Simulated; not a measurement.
Input and command of a plane-wave DFT calculation:

```yaml
crystal:
  lattice:
    - [2.5439665234, 0.0, 0.0]
    - [-1.2719832617, 2.2031396356, 0.0]
    - [0.0, 0.0, 4.2077449346]
  atoms:
    - { symbol: B, position: [0.6666666667, 0.3333333333, 0.9997995909] }
    - { symbol: B, position: [0.3333333333, 0.6666666667, 0.4997995909] }
    - { symbol: "N", position: [0.4897775465, 0.3333333333, 0.6786732321] }
    - { symbol: "N", position: [0.3333333333, 0.6666666667, 0.1252004091] }
basis:
  ecutwfc: 500
kpoints:
  mp_grid: { grid: [12, 12, 6] }
hamiltonian:
  xc: r2scan
scf:
  occupations: { method: gaussian, width: 0.05 }
output:
  forces: true
  stress: true
  eigenvalues: true
  write_density: true
  write_potential: true
  elf: true
  volumetric_format: npy
```

```bash
dft run input.yaml --threads 2 --pin off --max-ram 5120MiB --backend cpu --events-out ev --progress --plain --runs-dir out
```

Processor: Intel(R) Xeon(R) 6975P-C (Granite Rapids), 2 threads, on a host shared with other jobs.

Question: Estimate time, memory and problem size.

Answer: About 8.6 s on 2 threads of Intel(R) Xeon(R) 6975P-C (Granite Rapids), with other jobs on the host, peak memory 0.55 GiB. It solves 12 bands at 436 k points (the mesh reduced by symmetry) with about 591 plane waves, in 7 SCF iterations.
